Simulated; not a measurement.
The system is TlI.

```
CELL_PARAMETERS angstrom
4.19800 0.00000 0.00000
0.00000 4.19800 0.00000
0.00000 0.00000 4.19800
ATOMIC_POSITIONS crystal
Tl 0.00000 0.00000 0.00000
I 0.50000 0.50000 0.50000
```

| Property | Result |
| --- | --- |
| Program | unnamed code |
| Task | relaxation of cell and atoms |
| Functional | SVWN5 |
| Potentials or basis | JTH PAW |
| Cutoff | 1800 eV |
| Density cutoff | 7200 eV |
| k mesh | 5 × 5 × 5 |
| Occupations | fixed |
| Spin | no spin polarisation |

At the start: pressure -2.1 GPa; volume 36.99 Å³/atom.

**Question.** Where does the relaxation end?

**Answer.** Over 4 steps the energy falls by 25.5 meV/atom and the volume is 33.62 Å³/atom (-9.1 %); space group Pm-3m (No. 221, to 0.05 Å).

Step by step:
```tsv
step	energy change (eV)	largest force (eV/Å)	pressure (GPa)	volume (Å³)
1	0.0000	0.0000	-2.14	73.98
2	-0.0100	0.0000	-1.97	73.20
3	-0.0496	0.0000	0.47	66.02
4	-0.0510	0.0000	-0.06	67.24
```

Final structure:
```
Tl I
1.0
     4.06632    0.00000    0.00000
     0.00000    4.06632    0.00000
     0.00000    0.00000    4.06632
Tl I
1 1
Cartesian
  0.0000 0.0000 0.0000
  2.0332 2.0332 2.0332
```

Run time: the SVWN5 cell relaxation behind this (2 atoms in its input) took 11 s of wall time on 2 threads of Arm Neoverse V1. The host was shared with other jobs. The program was a development build.
